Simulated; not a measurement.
## Charge transition levels of the O interstitial in AlP, term by term

Level of theory: DFT PBE, scalar-relativistic, plane waves, PAW. Run with 420 eV cutoff, 2×2×2 k-mesh, shifted by half a step, Gaussian smearing of 0.01 eV, collinear spin in charge -1 alone.

Host crystal, relaxed:

```
Al P
1.0
     0.00000    2.75367    2.75367
     2.75367    0.00000    2.75367
     2.75367    2.75367    0.00000
Al P
1 1
Direct
  0.00000 0.00000 0.00000
  0.75000 0.75000 0.75000
```

The O interstitial was set at (0.250, 0.250, 0.250) of the host cell, in a supercell of 32 sites (668 Å³), relaxed at fixed cell in each charge q. The host's Kohn–Sham gap is 1.63 eV and its static dielectric constant 10.4 (mean). For each charge: the supercell's free energy over the neutral one with q electrons exchanged at the valence band top, F(q) − F(0) + qE_v; the image-charge term; and the term that aligns the potential far from the defect with the host's.

| q | F(q) − F(0) + qE_v (eV) | image charge (eV) | alignment (eV) |
| --- | --- | --- | --- |
| 0 | 0.000 | 0.000 | 0.000 |
| -1 | -0.083 | 0.229 | -0.158 |
| -2 | -0.099 | 0.916 | -0.530 |

**Question.** Add the terms and find the levels between neighbouring charges, ε(q/q′) = [A(q′) − A(q)]/(q − q′), with and without the two corrections.

**Answer.** A(q): 0.000 eV for 0, -0.012 eV for -1, 0.287 eV for -2.
| level | corrected (eV over E_v) | uncorrected (eV) |
| --- | --- | --- |
| (0/-1) | -0.01 | -0.08 |
| (-1/-2) | 0.30 | -0.02 |

As a check, a point charge in a simple cubic cell of this volume has q²αe²/(2εL) = 0.225 q² eV (e² = 14.40 eV Å, α = 2.837, L = 8.74 Å); the shape of the real cell can change it somewhat. The term grows as q², so it pushes donor levels down and acceptor levels up. The program doubts the alignment for q = -1, -2, so levels beside it are uncertain by about that term.

**Question.** Which of these charges is lowest with the Fermi level at the valence band top, at mid-gap and at the conduction band bottom?

**Answer.** The line A(q) + qE_F that lies lowest gives the charge: -1 at E_F = 0.00 eV, -2 at E_F = 0.82 eV, -2 at E_F = 1.63 eV. (0/-1) falls outside this Kohn–Sham gap, so the change of charge isn't reached within it; the real gap is usually wider and may hold a localised level, while a level that comes from a carrier in the host's bands only marks the band edge and moves with it. In charge 0, -1 the cell has partly filled levels, from a carrier spread over the host's bands, a defect level that the small cell broadens into a band, or a degenerate defect level that the symmetric start can't split, so the levels beside it are doubtful. In charge 0 the extra carrier may sit in the host's bands, sampled away from their edge; a term of -0.01 eV would put the level beside it at that edge (it also undoes corrections that don't apply to a spread carrier) and isn't included above. Without the alignment that the program doubts, the level (0/-1) would lie at 0.15 eV, inside the gap, so these runs don't decide whether the defect changes charge there. Charges beyond those computed could lie lower near the band edges.

**Question.** The neutral defect forms at 0.26 eV with atoms taken from and returned to the elements. What are the formation energies at those three Fermi levels, and what share of sites would hold the defect at 1200 K with E_F at mid-gap, if the host still stood at that temperature?

**Answer.** E_f = E_f(0) + A(q) + qE_F = 0.25, -1.08, -2.72 eV. With E_f this low the dilute formula fails: the defect would form in large numbers and pin the Fermi level, or these chemical potentials lie outside the host's range of stability. This is the O-rich limit; a poorer supply of O, or a competing compound of it, raises E_f. The small cell and the narrow Kohn–Sham gap leave errors of tenths of an eV or more.

Timing: 7 of the runs behind this needed 1.9 to 54 s of wall time each (median 23 s), on 1 to 4 threads of Arm Neoverse V1 (where recorded). Of these: PBE single point (32 atoms), 3.9 s on 4 threads; PBE relaxation (3 runs, 33 atoms), 23 to 54 s each on 4 threads. Launch command of the longest: `dft run input.yaml --threads 4 --pin off --max-ram 6144MiB --backend cpu --events-out ev --progress --plain --runs-dir out`. This isn't a like-for-like benchmark. Some machines were shared with other jobs. The program was a development build.
